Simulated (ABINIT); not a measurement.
# Zn (Im-3m) in ABINIT: a series of runs, part 2 of 2

ABINIT 10.8.3 (patched build). The steps go on from the part before.

**3. Equation of state, PBEsol**

File run.abi:

```
ndtset 7
getwfk -1
scalecart1 3*0.9795861087
scalecart2 3*0.9864848297
scalecart3 3*0.9932883884
scalecart4 3*1.0000000000
scalecart5 3*1.0066227096
scalecart6 3*1.0131594038
scalecart7 3*1.0196128224

pp_dirpath "./"
pseudos "Zn.GGA_PBE-JTH.xml"

acell 5.1356176097 5.1356176097 5.1356176097
rprim
    -0.5773502692     0.5773502692     0.5773502692
     0.5773502692    -0.5773502692     0.5773502692
     0.5773502692     0.5773502692    -0.5773502692
ntypat 1
znucl 30
natom 1
typat 1
xred
     0.0000000000     0.0000000000     0.0000000000

ecut 22.0
pawecutdg 44.0
pawxcdev 0

kptopt 1
ngkpt 12 12 12
nshiftk 1
shiftk 0.0 0.0 0.0

ixc -116133

nband 10
occopt 3
tsmear 0.00183747

nstep 100
tolvrs 1.0e-9

iomode 3
prtwf 1
prtden 0
prteig 0
prtebands 0
```

Potentials or basis: JTH PAW PBE v2.0.

On the command line:

```console
$ abinit run.abi > log 2>&1
```

run.abo:

```text
.Version 10.8.3 of ABINIT
 DATASET    1 : space group Im -3 m (#229); Bravais cI (body-center cubic)
================================================================================
 Values of the parameters that define the memory need for DATASET  1.
     intxc =       0    ionmov =       0      iscf =      17    lmnmax =      18
     lnmax =       6     mgfft =      24  mpssoang =       3    mqgrid =    3001
     natom =       1  nloc_mem =       2    nspden =       1   nspinor =       1
    nsppol =       1      nsym =      48    n1xccc =       1    ntypat =       1
    occopt =       3   xclevel =       2
       mpw =         491          nfft =       13824          nkpt =          72
 PAW method is used; the additional fine FFT grid is defined by:
   mgfftf=        32    nfftf =     32768
================================================================================
================================================================================
[... 71 lines left out ...]
 DATASET    7 : space group Im -3 m (#229); Bravais cI (body-center cubic)
================================================================================
 Values of the parameters that define the memory need for DATASET  7.
     intxc =       0    ionmov =       0      iscf =      17    lmnmax =      18
     lnmax =       6     mgfft =      24  mpssoang =       3    mqgrid =    3001
     natom =       1  nloc_mem =       2    nspden =       1   nspinor =       1
    nsppol =       1      nsym =      48    n1xccc =       1    ntypat =       1
    occopt =       3   xclevel =       2
       mpw =         567          nfft =       13824          nkpt =          72
 PAW method is used; the additional fine FFT grid is defined by:
   mgfftf=        32    nfftf =     32768
================================================================================
================================================================================

--------------------------------------------------------------------------------
------------- Echo of variables that govern the present computation ------------
--------------------------------------------------------------------------------
 -outvars: echo values of preprocessed input variables --------
            acell      5.1356176097E+00  5.1356176097E+00  5.1356176097E+00 Bohr
              amu      6.53900000E+01
             ecut      2.20000000E+01 Hartree
           getwfk          -1
                       outvar_i_n : Printing only first  50 k-points.
              ixc     -116133
           jdtset        1    2    3    4    5    6    7
                       outvar_i_n : Printing only first  50 k-points.
         kptrlatt       12    0    0      0   12    0      0    0   12
          kptrlen1     6.03693560E+01
          kptrlen2     6.07945064E+01
          kptrlen3     6.12137921E+01
          kptrlen4     6.16274113E+01
          kptrlen5     6.20355518E+01
          kptrlen6     6.24383913E+01
          kptrlen7     6.28360988E+01
            natom           1
            nband          10
           ndtset           7
            ngfft          24      24      24
          ngfftdg          32      32      32
             nkpt          72
            nstep         100
             nsym          48
           ntypat           1
                       prtocc : prtvol=0, do not print more k-points.
           occopt           3
        pawecutdg      4.40000000E+01 Hartree
         pawxcdev           0
           prtden           0
        prtebands           0
           prteig           0
            rprim1    -5.6556430356E-01  5.6556430356E-01  5.6556430356E-01
                       5.6556430356E-01 -5.6556430356E-01  5.6556430356E-01
                       5.6556430356E-01  5.6556430356E-01 -5.6556430356E-01
            rprim2    -5.6954728199E-01  5.6954728199E-01  5.6954728199E-01
                       5.6954728199E-01 -5.6954728199E-01  5.6954728199E-01
                       5.6954728199E-01  5.6954728199E-01 -5.6954728199E-01
            rprim3    -5.7347531844E-01  5.7347531844E-01  5.7347531844E-01
                       5.7347531844E-01 -5.7347531844E-01  5.7347531844E-01
                       5.7347531844E-01  5.7347531844E-01 -5.7347531844E-01
            rprim4    -5.7735026920E-01  5.7735026920E-01  5.7735026920E-01
                       5.7735026920E-01 -5.7735026920E-01  5.7735026920E-01
                       5.7735026920E-01  5.7735026920E-01 -5.7735026920E-01
            rprim5    -5.8117389237E-01  5.8117389237E-01  5.8117389237E-01
                       5.8117389237E-01 -5.8117389237E-01  5.8117389237E-01
                       5.8117389237E-01  5.8117389237E-01 -5.8117389237E-01
            rprim6    -5.8494785453E-01  5.8494785453E-01  5.8494785453E-01
                       5.8494785453E-01 -5.8494785453E-01  5.8494785453E-01
                       5.8494785453E-01  5.8494785453E-01 -5.8494785453E-01
            rprim7    -5.8867373749E-01  5.8867373749E-01  5.8867373749E-01
                       5.8867373749E-01 -5.8867373749E-01  5.8867373749E-01
                       5.8867373749E-01  5.8867373749E-01 -5.8867373749E-01
          spgroup         229
           tolvrs      1.00000000E-09
           tsmear      1.83747000E-03 Hartree
            typat      1
           useylm           1
                       outvars : Printing only first  50 k-points.
            znucl       30.00000

================================================================================

 chkinp: Checking input parameters for consistency, jdtset=   1.

 chkinp: Checking input parameters for consistency, jdtset=   2.
[... 42 lines left out ...]
 getcut: wavevector=  0.0000  0.0000  0.0000  ngfft=  32  32  32
         ecut(hartree)=     44.000   => boxcut(ratio)=   2.13229

--- Pseudopotential description ------------------------------------------------
- pspini: atom type   1  psp file is ./Zn.GGA_PBE-JTH.xml
 Pseudopotential format is: paw10
 basis_size (lnmax)=  6 (lmn_size= 18), orbitals=   0   0   1   1   2   2
 Spheres core radius: rc_sph= 2.30769763
 Shapefunction is SIN type: shapef(r)=[sin(pi*r/rshp)/(pi*r/rshp)]**2
 Radius for shape functions =  1.80965103
 Compensation charge density is not taken into account in XC energy/potential

   9.89486173E+01                                ecore*ucvol(ha*bohr**3)
--------------------------------------------------------------------------------

================================================================================

--- !BeginCycle
iteration_state: {dtset: 1, }
solver: {iscf: 17, nstep: 100, nline: 4, wfoptalg: 10, }
tolerances: {tolvrs: 1.00E-09, }
...
[... 1267 lines left out ...]
-Cartesian components of stress tensor (GPa)         [Pressure= -8.0955E+00 GPa]
- sigma(1 1)=  8.09551811E+00  sigma(3 2)=  0.00000000E+00
- sigma(2 2)=  8.09551811E+00  sigma(3 1)=  0.00000000E+00
- sigma(3 3)=  8.09551811E+00  sigma(2 1)=  0.00000000E+00

== END DATASET(S) ==============================================================
================================================================================

 -outvars: echo values of variables after computation  --------
            acell      5.1356176097E+00  5.1356176097E+00  5.1356176097E+00 Bohr
           etotal1    -6.4297588658E+01
           etotal2    -6.4297419781E+01
           etotal3    -6.4297161828E+01
           etotal4    -6.4296828722E+01
           etotal5    -6.4296423883E+01
           etotal6    -6.4295951779E+01
           etotal7    -6.4295425093E+01
            fcart1    -0.0000000000E+00 -0.0000000000E+00 -0.0000000000E+00
            fcart2    -0.0000000000E+00 -0.0000000000E+00 -0.0000000000E+00
            fcart3    -0.0000000000E+00 -0.0000000000E+00 -0.0000000000E+00
            fcart4    -0.0000000000E+00 -0.0000000000E+00 -0.0000000000E+00
            fcart5    -0.0000000000E+00 -0.0000000000E+00 -0.0000000000E+00
            fcart6    -0.0000000000E+00 -0.0000000000E+00 -0.0000000000E+00
            fcart7    -0.0000000000E+00 -0.0000000000E+00 -0.0000000000E+00
            rprim1    -5.6556430356E-01  5.6556430356E-01  5.6556430356E-01
                       5.6556430356E-01 -5.6556430356E-01  5.6556430356E-01
                       5.6556430356E-01  5.6556430356E-01 -5.6556430356E-01
[... 17 lines left out ...]
                       5.8867373749E-01  5.8867373749E-01 -5.8867373749E-01
           strten1     6.7412717261E-05  6.7412717261E-05  6.7412717261E-05
                       0.0000000000E+00  0.0000000000E+00  0.0000000000E+00
           strten2     1.1535394995E-04  1.1535394995E-04  1.1535394995E-04
                       0.0000000000E+00  0.0000000000E+00  0.0000000000E+00
           strten3     1.5382643406E-04  1.5382643406E-04  1.5382643406E-04
                       0.0000000000E+00  0.0000000000E+00  0.0000000000E+00
           strten4     1.8795073718E-04  1.8795073718E-04  1.8795073718E-04
                       0.0000000000E+00  0.0000000000E+00  0.0000000000E+00
           strten5     2.2142544268E-04  2.2142544268E-04  2.2142544268E-04
                       0.0000000000E+00  0.0000000000E+00  0.0000000000E+00
           strten6     2.5149063289E-04  2.5149063289E-04  2.5149063289E-04
                       0.0000000000E+00  0.0000000000E+00  0.0000000000E+00
           strten7     2.7516106783E-04  2.7516106783E-04  2.7516106783E-04
                       0.0000000000E+00  0.0000000000E+00  0.0000000000E+00
 Calculation completed.
```

What came out:

| Quantity | Value |
| --- | --- |
| Equilibrium volume | 14.15 Å³/atom (rough: see the caveat) |
| Bulk modulus | 70 GPa (rough) |

Energy against volume, from the lowest point:
| volume (Å³/atom) | energy (meV/atom) |
| --- | --- |
| 14.524 | 0.00 |
| 14.833 | 4.60 |
| 15.142 | 11.61 |
| 15.451 | 20.68 |
| 15.760 | 31.70 |
| 16.069 | 44.54 |
| 16.378 | 58.87 |

Caveat: pressures at fixed basis lie under the slope of the energies; the minimum lies near or beyond the end of the volumes run; the PAW data sets were made with another functional, which shifts forces and pressure a little.

**4. Equation of state, r2SCAN**

Changes to run.abi since step 3:

```diff
@@ -25,5 +25,4 @@
 
-ecut 22.0
-pawecutdg 44.0
-pawxcdev 0
+ecut 26.0
+pawecutdg 48.0
 
@@ -34,3 +33,5 @@
 
-ixc -116133
+ixc -497498
+usekden 1
+pawxcdev 0
 
@@ -41,3 +42,3 @@
 nstep 100
-tolvrs 1.0e-9
+tolvrs 1.0e-7
```

Potentials or basis: JTH PAW PBE v2.0.

On the command line:

```console
$ abinit run.abi > log 2>&1
```

run.abo:

```text
.Version 10.8.3 of ABINIT
 DATASET    1 : space group Im -3 m (#229); Bravais cI (body-center cubic)
================================================================================
 Values of the parameters that define the memory need for DATASET  1.
     intxc =       0    ionmov =       0      iscf =      17    lmnmax =      18
     lnmax =       6     mgfft =      24  mpssoang =       3    mqgrid =    3001
     natom =       1  nloc_mem =       2    nspden =       1   nspinor =       1
    nsppol =       1      nsym =      48    n1xccc =       1    ntypat =       1
    occopt =       3   xclevel =       2
       mpw =         638          nfft =       13824          nkpt =          72
 PAW method is used; the additional fine FFT grid is defined by:
   mgfftf=        32    nfftf =     32768
================================================================================
================================================================================
[... 71 lines left out ...]
 DATASET    7 : space group Im -3 m (#229); Bravais cI (body-center cubic)
[... 1501 lines left out ...]
            fcart6    -0.0000000000E+00 -0.0000000000E+00 -0.0000000000E+00
            fcart7    -0.0000000000E+00 -0.0000000000E+00 -0.0000000000E+00
            rprim1    -5.6556430356E-01  5.6556430356E-01  5.6556430356E-01
                       5.6556430356E-01 -5.6556430356E-01  5.6556430356E-01
                       5.6556430356E-01  5.6556430356E-01 -5.6556430356E-01
[... 17 lines left out ...]
                       5.8867373749E-01  5.8867373749E-01 -5.8867373749E-01
           strten1     3.2038311065E-05  3.2038311065E-05  3.2038311065E-05
                       0.0000000000E+00  0.0000000000E+00  0.0000000000E+00
           strten2     8.8116473507E-05  8.8116473507E-05  8.8116473507E-05
                       0.0000000000E+00  0.0000000000E+00  0.0000000000E+00
           strten3     1.3088944799E-04  1.3088944799E-04  1.3088944799E-04
                       0.0000000000E+00  0.0000000000E+00  0.0000000000E+00
           strten4     1.7230189405E-04  1.7230189405E-04  1.7230189405E-04
                       0.0000000000E+00  0.0000000000E+00  0.0000000000E+00
           strten5     2.0534386678E-04  2.0534386678E-04  2.0534386678E-04
                       0.0000000000E+00  0.0000000000E+00  0.0000000000E+00
           strten6     2.3597568698E-04  2.3597568698E-04  2.3597568698E-04
                       0.0000000000E+00  0.0000000000E+00  0.0000000000E+00
           strten7     2.6213740047E-04  2.6213740047E-04  2.6213740047E-04
                       0.0000000000E+00  0.0000000000E+00  0.0000000000E+00
 Calculation completed.
```

Results:

* Equilibrium volume: 14.32 Å³/atom (rough: see the caveat)
* Bulk modulus: 77 GPa (rough)

Energy against volume, from the lowest point:
| volume (Å³/atom) | energy (meV/atom) |
| --- | --- |
| 14.524 | 0.00 |
| 14.833 | 3.41 |
| 15.142 | 9.60 |
| 15.451 | 17.92 |
| 15.760 | 28.60 |
| 16.069 | 41.09 |
| 16.378 | 55.21 |

Caveat: pressures at fixed basis lie under the slope of the energies; the minimum lies near or beyond the end of the volumes run; the PAW data sets were made with another functional, which shifts forces and pressure a little.
